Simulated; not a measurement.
Input of a run:

Contents of input.yaml:

```yaml
crystal:
  lattice:
    - [0.0, 2.179, 2.179]
    - [2.179, 0.0, 2.179]
    - [2.179, 2.179, 0.0]
  atoms:
    - { symbol: Si, position: [0.0, 0.0, 0.0] }
    - { symbol: C, position: [0.75, 0.75, 0.75] }
kpoints:
  mp_grid: { grid: [10, 10, 10] }
  band_path:
    path:
      - [0.0, 0.0, 0.0]
      - [0.5, 0.0, 0.5]
      - [0.5, 0.25, 0.75]
      - [0.375, 0.375, 0.75]
      - [0.0, 0.0, 0.0]
      - [0.5, 0.5, 0.5]
      - [0.625, 0.25, 0.625]
      - [0.5, 0.25, 0.75]
    npoints: 10
scf:
  occupations: { method: fermi_dirac, width: 0.05 }
hamiltonian:
  xc: pbesol
  pseudopotentials: { kind: all_electron, lapw: { basis_error: 0.001 } }
output:
  forces: true
  stress: true
  eigenvalues: true
```

Potentials or basis: all-electron LAPW, scalar-relativistic.

Launch:

```sh
$ dft run input.yaml --threads 1 --pin off --max-ram 3072MiB --backend cpu --events-out ev --progress --plain --runs-dir out
```

Estimate the band gap on the k mesh.

1.24 eV, indirect (least direct gap 4.45 eV).

Estimate the pressure.

-0.2 GPa.

Predict the band gap along the path.

1.24 eV, indirect (least direct gap 4.45 eV).

Levels at the corners of the path, in eV from the valence-band top:
```tsv
point	band 6	band 7	band 8	band 9	band 10	band 11	band 12	band 13
Γ	-15.42	0.00	0.00	0.00	6.18	7.24	7.24	7.24
X	-10.36	-7.84	-3.21	-3.21	1.24	4.20	13.94	13.94
W	-10.12	-7.04	-5.05	-4.75	5.12	9.37	9.41	9.63
K	-10.35	-7.30	-5.61	-2.61	3.00	7.67	11.77	12.37
Γ	-15.42	0.00	0.00	0.00	6.18	7.24	7.24	7.24
L	-11.82	-8.60	-1.06	-1.06	5.37	7.14	7.14	9.92
U	-10.35	-7.30	-5.61	-2.61	3.00	7.67	11.77	12.37
W	-10.12	-7.04	-5.05	-4.75	5.12	9.37	9.41	9.63
```

**Experimental background.**

From “Insight into the structural, elastic and electronic properties of a new orthorhombic 6O-SiC polytype”, 2020, pmc:7200658, for a bulk crystal of SiC: band gap 2.4 eV (indirect).

A measured gap of SiC is 2.4 eV (indirect; quoted in “Insight into the structural, elastic and electronic properties of a new orthorhombic 6O-SiC polytype”, 2020, pmc:7200658); the calculated 1.24 eV misses it by -1.16 eV. The value is that of PBEsol, without temperature or zero-point motion. Semilocal functionals fall short of measured gaps as a rule.

Timing: the PBEsol band structure behind this (2 atoms in its input) took 21 s of wall time on one thread of Intel Xeon at 2.5 GHz (Skylake/Cascade Lake), with a peak memory of 0.27 GiB. The host was shared, and the program was a development build.
